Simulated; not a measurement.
Convergence of Ni3Ge with the plane-wave cutoff

Computed with DFT PBE, scalar-relativistic, plane waves, PAW.

```
CELL_PARAMETERS angstrom
3.49213 0.03304 0.01335
0.03304 3.51891 -0.03450
0.01335 -0.03450 3.51994
ATOMIC_POSITIONS crystal
Ni 0.47395 0.02326 0.51244
Ni 0.97756 0.46256 0.49582
Ni 0.46633 0.50021 0.96366
Ge 0.99678 0.02759 0.99531
```

| Quantity | Value |
| --- | --- |
| Γ-centred k-mesh | 8×8×8 |
| occupation rule | Gaussian smearing, 0.1 eV |
| spin treatment | unpolarised |
| valence charge of the PAW sets | Ni 18, Ge 14 |

The atoms are held and the plane-wave cutoff is swept. Energies are extrapolated to zero smearing and count from the reference run, 600 eV. The cell was strained and its atoms displaced at random, so that forces don't vanish. Pressure is positive in compression and holds a correction for the finite cutoff (Pulay stress).

Times are rough; the reference took 63 s on 1 thread of Intel(R) Xeon(R) Platinum 8259CL CPU @ 2.50GHz (Skylake/Cascade Lake), on a shared host, peak memory 0.8 GiB.

| cutoff (eV) | ΔE (meV/atom) | P (GPa) | largest change of a force component (eV/Å) | plane waves at Γ | wall time (s) |
| --- | --- | --- | --- | --- | --- |
| 200 | 13280 | 15.51 | 0.753 | 257 | 21 |
| 250 | ? | ? | ? | ? | ? |
| 300 | 256 | 21.43 | 0.059 | 487 | 26 |
| 350 | 17.6 | 19.32 | 0.019 | 639 | 30 |
| 420 | ? | ? | ? | ? | ? |
| 600 | 0.00 | 19.12 | 0.000 | 1407 | 63 |

Q: Fill in the withheld rows.

A: The withheld rows:

| cutoff (eV) | ΔE (meV/atom) | P (GPa) | largest change of a force component (eV/Å) | plane waves at Γ | wall time (s) |
| --- | --- | --- | --- | --- | --- |
| 250 | 2184 | 20.89 | 0.615 | 389 | 22 |
| 420 | 2.26 | 19.16 | 0.002 | 839 | 35 |

9 further runs of this set didn't finish or converge.